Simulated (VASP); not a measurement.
# TaAgO3 in VASP: one cell, several levels of theory

TaAgO3 (database structure) is computed at one geometry. Runs: PBE, r2SCAN. The results are then set beside those of the unnamed code for the same cell.

Program: VASP 6.6.1. PAW datasets, plane waves. No spin polarisation and no zero-point or thermal motion.

## 1. The structure to begin with

The cell comes from an earlier relaxation with r2SCAN in another program.

Space group Pm-3m (No. 221), cubic; conventional cell a = 3.958 Å, 12.40 Å³ an atom. Around Ta lie 6 O at 1.98 Å; around Ag lie 12 O at 2.80 Å; around O lie 2 Ta at 1.98 Å and 4 Ag at 2.80 Å.

Structure file:

```
CELL_PARAMETERS angstrom
3.95769 0.00000 0.00000
0.00000 3.95769 0.00000
0.00000 0.00000 3.95769
ATOMIC_POSITIONS crystal
Ta 0.00000 0.00000 0.00000
Ag 0.50000 0.50000 0.50000
O 0.00000 0.00000 0.50000
O 0.00000 0.50000 0.00000
O 0.50000 0.00000 0.00000
```

## 2. PBE at this geometry

Input file INCAR:

```
ENCUT = 520.000000
SIGMA = 0.020000
EDIFF = 1.00e-07
GGA = PE
PREC = Accurate
IBRION = -1
ISIF = 2
ISMEAR = -1
NBANDS = 28
NELM = 120
NSW = 0
LASPH = .TRUE.
LCHARG = .FALSE.
LWAVE = .FALSE.
LREAL = .FALSE.
```

Input file KPOINTS:

```
KPOINTS created by Atomic Simulation Environment
0
Gamma
6 6 6
0 0 0
```

Input file KPOINTS_OPT:

```
special points
5
Reciprocal
0.0000000000 0.0000000000 0.0000000000 1
0.0000000000 0.5000000000 0.0000000000 1
0.5000000000 0.5000000000 0.0000000000 1
0.5000000000 0.5000000000 0.5000000000 1
0.0000000000 0.5000000000 0.5000000000 1
```

Input file POSCAR:

```
Ta Ag O
 1.0000000000000000
     3.9576878906152135   -0.0000000000000000    0.0000000000000000
     0.0000000000000000    3.9576878906152135    0.0000000000000000
     0.0000000000000000    0.0000000000000000    3.9576878906152135
 Ta  Ag  O
   1   1   3
Cartesian
 -0.0000000000000000 -0.0000000000000000 -0.0000000000000000
  1.9788439453076068  1.9788439453076068  1.9788439453076068
  0.0000000000000000  0.0000000000000000  1.9788439453076068
 -0.0000000000000000  1.9788439453076068 -0.0000000000000000
  1.9788439453076068 -0.0000000000000000  0.0000000000000000
```

The run uses the recommended PBE PAW datasets (40 valence electrons a neutral cell).

The run is started by

```
$ mpirun -np 1 vasp_std
```

Printed to the terminal (iteration lines stand in OSZICAR):

```text
POSCAR found type information on POSCAR TaAgO
 POSCAR found :  3 types and       5 ions
 LDA part: xc-table for (Slater+PW92), standard interpolation
 POSCAR, INCAR and KPOINTS ok, starting setup
 FFT: planning ... GRIDC
 FFT: planning ... GRID_SOFT
 FFT: planning ... GRID
 WAVECAR not read
 entering main loop
 Start KPOINTS_OPT (optional k-point list driver)
k-point batch [1-5\5]
```

OSZICAR:

```text
N       E                     dE             d eps       ncg     rms          rms(c)
DAV:   1     0.322929820865E+03    0.32293E+03   -0.21839E+04  1120   0.144E+03
DAV:   2    -0.274712055640E+02   -0.35040E+03   -0.33874E+03  1284   0.386E+02
DAV:   3    -0.474112348882E+02   -0.19940E+02   -0.19781E+02  1348   0.937E+01
DAV:   4    -0.475936819911E+02   -0.18245E+00   -0.18230E+00  1272   0.960E+00
DAV:   5    -0.475953317790E+02   -0.16498E-02   -0.16497E-02  1312   0.887E-01    0.351E+01
DAV:   6    -0.395516229270E+02    0.80437E+01   -0.32390E+01  1156   0.424E+01    0.132E+01
DAV:   7    -0.393283246953E+02    0.22330E+00   -0.17251E+00  1192   0.111E+01    0.968E+00
DAV:   8    -0.392753492496E+02    0.52975E-01   -0.43593E-01  1228   0.548E+00    0.291E+00
DAV:   9    -0.392579250231E+02    0.17424E-01   -0.29343E-02  1224   0.139E+00    0.515E-01
DAV:  10    -0.392560751966E+02    0.18498E-02   -0.11240E-02  1244   0.797E-01    0.802E-02
DAV:  11    -0.392560621067E+02    0.13090E-04   -0.37113E-04  1232   0.157E-01    0.462E-02
DAV:  12    -0.392560752490E+02   -0.13142E-04   -0.41323E-05  1224   0.475E-02    0.179E-02
DAV:  13    -0.392560761510E+02   -0.90198E-06   -0.92404E-06  1308   0.306E-02    0.104E-02
DAV:  14    -0.392560759489E+02    0.20205E-06   -0.74823E-07  1256   0.718E-03    0.234E-03
DAV:  15    -0.392560757736E+02    0.17529E-06   -0.15447E-07   844   0.245E-03    0.812E-04
DAV:  16    -0.392560757746E+02   -0.97316E-09   -0.15695E-08   608   0.105E-03
   1 F= -.39256076E+02 E0= -.39256076E+02  d E =-.198285E-11
       N       E                     dE             ncg
DAV:   1     0.201283810340E+04   -0.44993E+04      280
DAV:   2     0.328243035148E+03   -0.16846E+04      308
DAV:   3     0.234143160436E+03   -0.94100E+02      336
DAV:   4     0.233151549654E+03   -0.99161E+00      312
DAV:   5     0.233139796603E+03   -0.11753E-01      316
DAV:   6     0.233139430375E+03   -0.36623E-03      336
DAV:   7     0.233139417957E+03   -0.12418E-04      324
DAV:   8     0.233139417335E+03   -0.62161E-06      312
DAV:   9     0.233139417300E+03   -0.34553E-07      200
```

The lines after F= are the extra pass for the points of KPOINTS_OPT, at fixed density; their E is not a total energy.

Parts of OUTCAR:

```text
k-points           NKPTS =     20   k-points in BZ     NKDIM =     20   number of bands    NBANDS=     28

   NELECT =      40.0000    total number of electrons

   dimension x,y,z NGX =    30 NGY =   30 NGZ =   30
   dimension x,y,z NGXF=    60 NGYF=   60 NGZF=   60

  energy-cutoff  :      520.00
  volume of cell :       61.99
      direct lattice vectors                 reciprocal lattice vectors
     3.957687891  0.000000000  0.000000000     0.252672780  0.000000000  0.000000000
     0.000000000  3.957687891  0.000000000     0.000000000  0.252672780  0.000000000
     0.000000000  0.000000000  3.957687891     0.000000000  0.000000000  0.252672780

 k-points in reciprocal lattice and weights: KPOINTS created by Atomic Simulation Env
   0.00000000  0.00000000  0.00000000       0.005
   0.16666667  0.00000000  0.00000000       0.028
   0.33333333  0.00000000  0.00000000       0.028
   0.50000000  0.00000000  0.00000000       0.014
   0.16666667  0.16666667  0.00000000       0.056
   0.33333333  0.16666667  0.00000000       0.111
   0.50000000  0.16666667  0.00000000       0.056
   0.33333333  0.33333333  0.00000000       0.056
[... 12 more k-points ...]

 E-fermi :   4.1181

 k-point     1 :       0.0000    0.0000    0.0000
  band No.  band energies     occupation
      1     -30.7400      2.00000
      2     -30.7400      2.00000
      3     -30.7400      2.00000
      4     -14.4544      2.00000
      5     -13.6170      2.00000
      6     -13.6170      2.00000
      7       0.5286      2.00000
      8       0.5286      2.00000
      9       0.5286      2.00000
     10       1.9589      2.00000
     11       1.9589      2.00000
     12       2.0483      2.00000
     13       2.0483      2.00000
     14       2.0483      2.00000
     15       2.2298      2.00000
     16       2.2298      2.00000
     17       2.2298      2.00000
     18       2.5572      2.00000
     19       2.5572      2.00000
     20       2.5572      2.00000
     21       5.4172      0.00000
     22       5.9121      0.00000
     23       5.9121      0.00000
     24       5.9121      0.00000
     25      10.3484      0.00000
     26      10.3484      0.00000
     27      15.8491      0.00000
     28      15.8491      0.00000

 k-point     2 :       0.1667    0.0000    0.0000
  band No.  band energies     occupation
      1     -30.7652      2.00000
      2     -30.7390      2.00000
      3     -30.7390      2.00000
      4     -14.3372      2.00000
      5     -13.6094      2.00000
      6     -13.4528      2.00000
      7      -0.0397      2.00000
      8       0.4506      2.00000
      9       0.4506      2.00000
     10       1.3928      2.00000
     11       1.4244      2.00000
     12       1.4244      2.00000
     13       1.5826      2.00000
     14       2.0374      2.00000
     15       2.0770      2.00000
     16       2.3604      2.00000
     17       2.3604      2.00000
     18       2.7832      2.00000
     19       2.7957      2.00000
     20       2.7957      2.00000
     21       5.8715      0.00000
     22       6.0826      0.00000
     23       6.6156      0.00000
     24       6.6156      0.00000
     25      10.3564      0.00000
     26      11.3337      0.00000
     27      13.9115      0.00000
     28      15.7290      0.00000

 k-point     3 :       0.3333    0.0000    0.0000
  band No.  band energies     occupation
      1     -30.8151      2.00000
      2     -30.7371      2.00000
      3     -30.7371      2.00000
      4     -14.1826      2.00000
      5     -13.5951      2.00000
      6     -12.9849      2.00000
      7      -1.4652      2.00000
      8       0.3351      2.00000
      9       0.3351      2.00000
     10       0.5831      2.00000
     11       0.7675      2.00000
     12       0.7675      2.00000
     13       0.8907      2.00000
     14       2.1361      2.00000
     15       2.1891      2.00000
     16       2.1891      2.00000
     17       2.1951      2.00000
     18       3.2581      2.00000
     19       3.2976      2.00000
     20       3.2976      2.00000
     21       5.7881      0.00000
     22       7.4705      0.00000
     23       7.8693      0.00000
     24       7.8693      0.00000
     25      10.3710      0.00000
     26      11.3310      0.00000
     27      13.1078      0.00000
     28      15.5591      0.00000

 k-point     4 :       0.5000    0.0000    0.0000
  band No.  band energies     occupation
      1     -30.8397      2.00000
      2     -30.7362      2.00000
      3     -30.7362      2.00000
      4     -14.1324      2.00000
      5     -13.5879      2.00000
      6     -12.6831      2.00000
      7      -2.2395      2.00000
      8       0.2874      2.00000
      9       0.3685      2.00000
     10       0.3685      2.00000
     11       0.4219      2.00000
     12       0.4219      2.00000
     13       0.7055      2.00000
     14       2.1397      2.00000
     15       2.1397      2.00000
     16       2.1667      2.00000
     17       2.2766      2.00000
     18       3.4289      2.00000
     19       3.5007      2.00000
     20       3.5007      2.00000
     21       5.7453      0.00000
     22       8.4763      0.00000
     23       8.4763      0.00000
     24       8.7125      0.00000
     25       9.9587      0.00000
     26      10.3777      0.00000
     27      13.4056      0.00000
     28      15.5446      0.00000

 k-point     5 :       0.1667    0.1667    0.0000
  band No.  band energies     occupation
      1     -30.7644      2.00000
      2     -30.7640      2.00000
      3     -30.7381      2.00000
      4     -14.2074      2.00000
      5     -13.5091      2.00000
      6     -13.3956      2.00000
      7      -0.2728      2.00000
      8       0.0702      2.00000
      9       0.3655      2.00000
     10       0.6202      2.00000
     11       1.0686      2.00000
     12       1.3560      2.00000
     13       1.6788      2.00000
     14       1.9482      2.00000
     15       2.1080      2.00000
     16       2.2206      2.00000
     17       2.3227      2.00000
     18       2.7002      2.00000
     19       2.8022      2.00000
     20       3.0515      2.00000
     21       6.3980      0.00000
     22       6.5569      0.00000
     23       6.6300      0.00000
     24       7.3316      0.00000
     25      10.8284      0.00000
     26      11.9517      0.00000
     27      13.9937      0.00000
     28      14.0019      0.00000

[... the tables of k-points 6 to 20 left out ...]

  Total        2.4268246      2.4268246      2.4268246      0.0000000     -0.0000000      0.0000000
  in kB       62.7226424     62.7226424     62.7226424      0.0000000     -0.0000000      0.0000000
  external PRESSURE =      62.7226424 kB  Pullay stress =       0.0000000 kB

 POSITION                                       TOTAL-FORCE (eV/Angst)
 -----------------------------------------------------------------------------------
      0.00000      0.00000      0.00000         0.000000      0.000000      0.000000
      1.97884      1.97884      1.97884         0.000000      0.000000      0.000000
      0.00000      0.00000      1.97884         0.000000      0.000000      0.000000
      0.00000      1.97884      0.00000         0.000000      0.000000      0.000000
      1.97884      0.00000      0.00000         0.000000      0.000000      0.000000
 -----------------------------------------------------------------------------------
    total drift:                                0.000000     -0.000000      0.000000

  FREE ENERGIE OF THE ION-ELECTRON SYSTEM (eV)
  ---------------------------------------------------
  free  energy   TOTEN  =       -39.2560757746 eV

  energy  without entropy=      -39.2560757746  energy(sigma->0) =      -39.25607577
```

Hardware: 1 MPI rank of Intel Xeon Platinum 8488C, shared host.

The levels at the points of KPOINTS_OPT are read from vasprun.xml.

Levels at the named points, in eV from the top of band v (v: the last filled band by count, c: the next):

```
point    v−1      v     c   c+1
    Γ  -1.11  -1.11  1.75  2.25
    X  -0.16  -0.16  2.08  4.81
    M  -0.56   0.00  4.88  4.88
    R  -0.35  -0.35  3.47  6.29
```

PBE gives an indirect gap of 1.75 eV, from M to Γ; the least direct gap is 2.24 eV. The pressure is 6.27 GPa; the forces vanish within 0.01 eV/Å.

(Part 1 of 2 ends here.)

Wall time of the runs with 5 atoms in the input: PBE single point, 37 s; r2SCAN single point, 1.9 min. They ran on one MPI rank of Intel Xeon Platinum 8488C. This isn't a like-for-like benchmark. The machines were shared with other jobs.
